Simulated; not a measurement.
Runs of the program on NbC (Niobocarbide). It takes space group Fm-3m (No. 225, cubic). Conventional cell: a = 4.469 Å, b = 4.469 Å, c = 4.469 Å, α = 90.00°, β = 90.00°, γ = 90.00°. Nb (site symmetry m-3m) is surrounded by 6 C at 2.23 Å. C (site symmetry m-3m) is surrounded by 6 Nb at 2.23 Å.

| task | level | cell | k mesh | cutoff (eV) | smearing | gap on the mesh (eV) | pressure (GPa) | relaxed volume (Å³/atom) |
| --- | --- | --- | --- | --- | --- | --- | --- | --- |
| band structure | r2SCAN | as given | 10 × 10 × 10 | 288 | fermi-dirac 0.05 eV | - | (a) | - |
| relaxation of cell and atoms | LDA | relaxed | 10 × 10 × 10 | - | fermi-dirac 0.05 eV | - | 0.0 | 10.84 |
| band structure | PBEsol | as given | 10 × 10 × 10 | 288 | fermi-dirac 0.05 eV | - | -4.2 | - |
| single point | PBEsol | as given | 10 × 10 × 10 | 288 | gaussian 0.05 eV | none | -4.2 | - |
| relaxation of cell and atoms | revPBE | relaxed | 10 × 10 × 10 | - | fermi-dirac 0.05 eV | - | 0.0 | 11.38 |
| relaxation of cell and atoms | BLYP+D4 | relaxed | 10 × 10 × 10 | - | fermi-dirac 0.05 eV | - | 0.0 | 11.29 |
| phonons | LDA | as given | 7 × 7 × 7 | 306 | fermi-dirac 0.05 eV | none | - | - |

Alike in all rows: potentials or basis all-electron LAPW, scalar-relativistic; no spin polarisation; basis error allowed 0.001 eV/atom.

Problem. Fill in the values left out.

Solution. (a) 2.6.

Caveats: the k mesh is thin for a metal, which can move the energy by tens of meV per atom (some runs); a metal's response needs a denser mesh (some runs).

A k mesh can miss the band edges, and the runs leave out spin-orbit coupling on Nb.

A gap of «none» marks a metal or a gap under the smearing width.

Runs at the PBE level aren't shown here.

Wall time of the runs: PBEsol single point (2 atoms), 5.7 s; r2SCAN band structure (2 atoms), 11 s; PBEsol band structure (2 atoms), 12 s; BLYP+D4 cell relaxation (2 atoms), 18 s; LDA phonon run, 19 s; LDA cell relaxation (2 atoms), 21 s; revPBE cell relaxation (2 atoms), 22 s. They ran on one thread of Arm Neoverse V2. Launch command: `dft run input.yaml --threads 1 --pin off --max-ram 3072MiB --backend cpu --events-out ev --progress --plain --runs-dir out`. This isn't a like-for-like benchmark. The hosts were shared, and the program was a development build.
